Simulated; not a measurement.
## Computed properties of ZnAg

```yaml
crystal:
  lattice:
    - [3.14234, 0.00000, 0.00000]
    - [0.00000, 3.14234, 0.00000]
    - [0.00000, 0.00000, 3.14234]
  atoms:
    - { symbol: Zn, position: [0.50000, 0.50000, 0.50000] }
    - { symbol: Ag, position: [0.00000, 0.00000, 0.00000] }
```

Atoms are numbered in the order listed.

The cell is the one relaxed in the Materials Project (mp-1912), not relaxed further here; entries there can be hypothetical.

Levels of theory: DFT, r2SCAN, all-electron LAPW, scalar-relativistic; DFT, r2SCAN, PAW with the program's default frozen-core files, scalar-relativistic.

For LAPW: a Γ-centred 12×12×12 k mesh, Fermi–Dirac smearing of 0.05 eV, basis error target 0.25 meV/atom, no spin polarisation. PAW takes a cutoff of 500 eV at this cell (files made with PBE, cores remade for this functional). The runs share mesh, smearing and spin set-up. Values come from LAPW unless marked.

| Item | Value |
| --- | --- |
| Volume per atom | 104.7 bohr³ |
| Pressure at this cell | 0.01 GPa |

Give the computed value. Band gap.

none: with an odd electron count and no spin polarisation the bands can't all be full, a metal in this set-up (spin order or a larger cell could open a gap).

Predict this quantity. Density of states at the Fermi level (0.2 eV bin).

0.49 states/eV per cell.

Predict this quantity. Bader charges (from the PAW run).

Zn1 +0.31, Ag2 -0.31 e.

Predict this quantity. Löwdin charges (with 0.66 e of the cell spilling out of the atomic basis, so their sizes and signs hang on that basis).

Zn1 0.77, Ag2 -0.10 e.

Time and hardware: of two timed runs behind this (inputs of 2 atoms), the shorter took 15 s of wall time and the longer 23 s, on one thread (processor not recorded). The program was a development build.
